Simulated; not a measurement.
# SbPd: a hydrostatic pressure series

One table from this session's results is given with a row withheld; the runs are named, their logs left out.

The COD entry's cell or inner coordinates are ideal or old and differ from later refinements, so a difference from it is no clean test against experiment.

Program: an electronic-structure code. Level of theory: DFT r2SCAN, scalar-relativistic, plane waves, PAW. These are calculated values, not measurements.

1 further run of the same task is left out (set aside as unsound or not needed).

### The structure to begin with

Symmetry: P6_3/mmc, No. 194, hexagonal system. Conventional cell: a = 4.110 Å, b = 4.110 Å, c = 5.638 Å, α = 90.00°, β = 90.00°, γ = 120.00°. Sb (site symmetry -6m2) is surrounded by 6 Pd at 2.76 Å. Pd (site symmetry -3m) has 6 Sb at 2.76 Å and 2 Pd at 2.82 Å in its first shell of neighbours.

Structure file:

```
CELL_PARAMETERS angstrom
4.10977 0.00000 0.00000
-2.05489 3.55917 0.00000
0.00000 0.00000 5.63753
ATOMIC_POSITIONS crystal
Sb 0.33333 0.66667 0.25000
Sb 0.66667 0.33333 0.75000
Pd 0.00000 0.00000 0.00000
Pd 0.00000 0.00000 0.50000
```

It is the result of an earlier relaxation at this level (volume 20.62 Å³/atom; gap on the mesh: none (metal)).

Set-up of the first run:

Input file input.yaml:

```yaml
crystal:
  lattice:
    - [4.1363246582, 0.0, 0.0]
    - [-2.0681623291, 3.5821622323, 0.0]
    - [0.0, 0.0, 5.6739502906]
  atoms:
    - { symbol: Sb, position: [0.3333333333, 0.6666666667, 0.25] }
    - { symbol: Sb, position: [0.6666666667, 0.3333333333, 0.75] }
    - { symbol: Pd, position: [0.0, 0.0, 0.0] }
    - { symbol: Pd, position: [0.0, 0.0, 0.5] }
basis:
  ecutwfc: 500
kpoints:
  mp_grid: { grid: [12, 12, 8] }
hamiltonian:
  xc: r2scan
scf:
  occupations: { method: gaussian, width: 0.1 }
output:
  forces: true
  stress: true
  eigenvalues: true
relax:
  adjacent_minimum: "off"
  f_tol: 0.008
  max_steps: 50
  cell: { stress_tol: 0.08, p_target: -2.0 }
```

On the command line:

```bash
$ dft run input.yaml --threads 1 --pin off --max-ram 2560MiB --backend cpu --events-out ev --progress --plain --runs-dir out
```

Steps of the session up to this table: Target pressure -2 GPa; Relaxing at 2 GPa; Relaxing at 5 GPa; 10 GPa; 20 GPa; 40 GPa.

One of the session's tables, all rows but one given; the rest of the session is left out.

Lengths are those of the vectors of the cell that was run:

```
P (GPa)  V (Å³/atom)  a (Å)  b (Å)  c (Å)  ΔH (eV/atom)
     -2        21.00  4.134  4.134  5.674        -0.260
      0        20.62  4.110  4.110  5.638         0.000
      2        20.28  4.088  4.088  5.605         0.255
      5            ?      ?      ?      ?             ?
     10        19.18  4.013  4.013  5.500         1.239
     20        18.18  3.942  3.942  5.405         2.403
     40        16.79  3.836  3.836  5.270         4.579
```

Q: Estimate the row for P (GPa) = 5 from the others.

Worked estimate for «V (Å³/atom)». A straight line through the neighbours (2, 20.28) and (10, 19.18) gives 20.28 + (19.18 − 20.28) × (5 − 2) / (10 − 2) = 19.87; a parabola fitted to 4 rows on both sides gives 19.84.

As computed: V (Å³/atom): 19.82; a (Å): 4.057; b (Å): 4.057; c (Å): 5.562; ΔH (eV/atom): 0.630. In «V (Å³/atom)» the line misses by +0.05 and the parabola by +0.02.

ΔH is E + PV over the energy at zero pressure; a, b and c are the vectors of the computed cell. 

Cost: 7 timed runs behind this (inputs of 4 atoms) took 2.1 to 3.8 min of wall time each (median 2.9 min), on one thread of Arm Neoverse V1. Of these: r2SCAN cell relaxation, 3.8 min. The hosts were shared with other jobs. The program was a development build.
